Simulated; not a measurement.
**TeWSe: equation of state with PBE**

Slab: TeWSe, a slab with vacuum.

```
W Te Se
1.0
     3.43710    0.00000    0.00000
    -1.71855    2.97662    0.00000
     0.00000    0.00000   24.47413
W Te Se
2 2 2
Cartesian
  1.7186 0.9922 11.0481
  0.0000 1.9844 3.6817
  0.0000 1.9844 9.1807
  0.0000 1.9844 12.9151
  1.7186 0.9922 5.3268
  1.7186 0.9922 2.0382
```

| Quantity | Value |
| --- | --- |
| Program | unnamed code |
| Task | equation of state |
| Functional | PBE |
| Potentials or basis | built-in PAW |
| Cutoff | 420 eV |
| Density cutoff | 1680 eV |
| k mesh | 9 × 9 × 2 |
| Occupations | fermi-dirac, width 0.05 eV |
| Spin | no spin polarisation |

```
Equilibrium volume                        : 41.57 Å³/atom
Bulk modulus at fixed shape and positions : 64 GPa
Pressure derivative of the bulk modulus   : 4.5
```

Energy against volume, from the lowest point:
| volume (Å³/atom) | energy (meV/atom) |
| --- | --- |
| 39.228 | 29.03 |
| 40.063 | 11.50 |
| 40.898 | 2.11 |
| 41.732 | 0.00 |
| 42.567 | 4.41 |
| 43.402 | 14.66 |
| 44.236 | 30.14 |

All runs of the series together: 2.1 min on 2 threads of Arm Neoverse V1, with other jobs on the host.

Caveat: the cell was scaled at fixed shape and fractional positions, which overstates the stiffness of a crystal with free parameters, most of all of layers and chains. Spin-orbit coupling is left out, which matters for the levels of Te, W.
